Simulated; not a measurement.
# MnPd: magnetic order and moments

One table from this session's results is given with a row withheld; the runs are named, their logs left out.

Computed with an electronic-structure code (DFT PBE, scalar-relativistic, plane waves, PAW, unless a step's input says otherwise).

**The system as given**

The structure is cubic, space group Pm-3m (No. 221). Conventional cell: a = 3.110 Å, b = 3.110 Å, c = 3.110 Å, α = 90.00°, β = 90.00°, γ = 90.00°. Around Mn (site symmetry m-3m) lie 8 Pd at 2.69 Å. Around Pd (site symmetry m-3m) lie 8 Mn at 2.69 Å.

Structure file:

```
CELL_PARAMETERS angstrom
3.11013 0.00000 0.00000
0.00000 3.11013 0.00000
0.00000 0.00000 3.11013
ATOMIC_POSITIONS crystal
Mn 0.00000 0.00000 0.00000
Pd 0.50000 0.50000 0.50000
```

Source of the structure: the Materials Project (structure only). It is taken as it stands there.

Set-up of the first run:

Input file input.yaml:

```yaml
crystal:
  lattice:
    - [3.11012508, 0.0, 0.0]
    - [0.0, 3.11012508, 0.0]
    - [0.0, 0.0, 3.11012508]
  atoms:
    - { symbol: Mn, position: [0.0, 0.0, 0.0], spin: 4.0 }
    - { symbol: Pd, position: [0.5, 0.5, 0.5], spin: 1.0 }
basis:
  ecutwfc: 420
kpoints:
  mp_grid: { grid: [6, 6, 6] }
hamiltonian:
  xc: pbe
scf:
  occupations: { method: gaussian, width: 0.1 }
output:
  forces: true
  stress: true
  eigenvalues: true
  populations: true
magnetization:
  spin_polarized: true
```

On the command line:

```sh
> dft run input.yaml --threads 1 --pin off --max-ram 2560MiB --backend cpu --events-out ev --progress --plain --runs-dir out
```

Steps of the session up to this table: Probe: one point at the start; The base run, for reference; Magnetic start: no spin polarisation; Start: ferromagnetic; Magnetic start: large parallel starting moments; Start: ferrimagnetic in the cell, signs +-; Start: antiferromagnetic, doubled cell, propagation vector (0, 0, 1/2); Start: antiferromagnetic, doubled cell, propagation vector (0, 1/2, 1/2); Start: antiferromagnetic, doubled cell, propagation vector (1/2, 1/2, 1/2); Start: small parallel starting moments.

One of the session's tables, all rows but one given; the rest of the session is left out.

It belongs to the step «Which state is lowest». 

```
                                                              start  energy above the lowest (meV/atom)  pressure (GPa)
antiferromagnetic, doubled cell, propagation vector (1/2, 1/2, 1/2)                                0.00            -0.3
  antiferromagnetic, doubled cell, propagation vector (0, 1/2, 1/2)                                   ?               ?
    antiferromagnetic, doubled cell, propagation vector (0, 0, 1/2)                                17.7             0.4
                                                      ferromagnetic                                30.4             1.8
                                    large parallel starting moments                                30.4             1.8
                                ferrimagnetic in the cell, signs +-                                30.4             1.8
                                    small parallel starting moments                                30.4             1.8
                                                            no spin                                 858           -18.1
```

Q: Estimate the row for antiferromagnetic, doubled cell, propagation vector (0, 1/2, 1/2) from the others.

As computed: energy above the lowest (meV/atom): 10.8; pressure (GPa): 0.3. In the column «energy above the lowest (meV/atom)» it lies between antiferromagnetic, doubled cell, propagation vector (1/2, 1/2, 1/2) (0.00) and antiferromagnetic, doubled cell, propagation vector (0, 0, 1/2) (17.7).

Caveats from the session: Only these starts were tried, so a lower state is not ruled out.

Timing: 10 of the runs behind this (PBE single point; inputs of 2 to 4 atoms) took 1.2 to 46 s of wall time each (median 5 s), on one thread of AMD EPYC 9B45 (Zen 5). The hosts were shared with other jobs. The program was a development build.
